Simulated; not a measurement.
Space group P4/nmm:1 (No. 129). a = 3.957 Å, b = 3.957 Å, c = 9.131 Å, α = 90.00°, β = 90.00°, γ = 90.00°
| atom | site | symmetry | x | y | z |
| --- | --- | --- | --- | --- | --- |
| Cu | 2b | -4m2 | 0.0000 | 0.0000 | 0.5000 |
| Bi | 2c | 4mm | 0.0000 | 0.5000 | 0.8612 |
| Se | 2c | 4mm | 0.5000 | 0.0000 | 0.6750 |
| O | 2a | -4m2 | 0.5000 | 0.5000 | 0.0000 |

Equation of state of this CuBiSeO structure (not necessarily the ground state), with shape and atoms relaxed at each volume where symmetry leaves them free. The calculation used an electronic-structure code, DFT PBE+U, scalar-relativistic, plane waves, PAW.

Plane waves to 420 eV, a k mesh through Γ of 10×10×4 on the computed 8-atom cell and Gaussian smearing (0.02 eV); U_eff Cu 4.00 eV on the d shells (Löwdin-orthogonalised atomic orbitals); no spin polarisation.

```csv
V (Å³/atom),E − E(largest V) (meV/atom),P (GPa),gap on mesh (eV)
15.731,42.83,12.96,0.97
16.267,6.45,8.87,0.91
16.803,-17.24,5.39,0.84
17.340,-30.25,2.46,0.77
17.876,-34.28,0.00,0.63
18.412,-30.81,-2.04,0.50
18.949,-21.03,-3.76,0.36
19.664,0.00,-5.60,0.18
```

**Question.** Fit a third-order Birch–Murnaghan equation to E(V).

**Answer.** V0 = 17.88 Å³/atom, B0 = 74 GPa, B0' = 4.9.

Spin-orbit coupling is left out, which matters for the bands of heavy elements.

Cost: 8 runs of about 12 core-minutes in all, on AMD EPYC 9R45 (Zen 5) (shared hosts).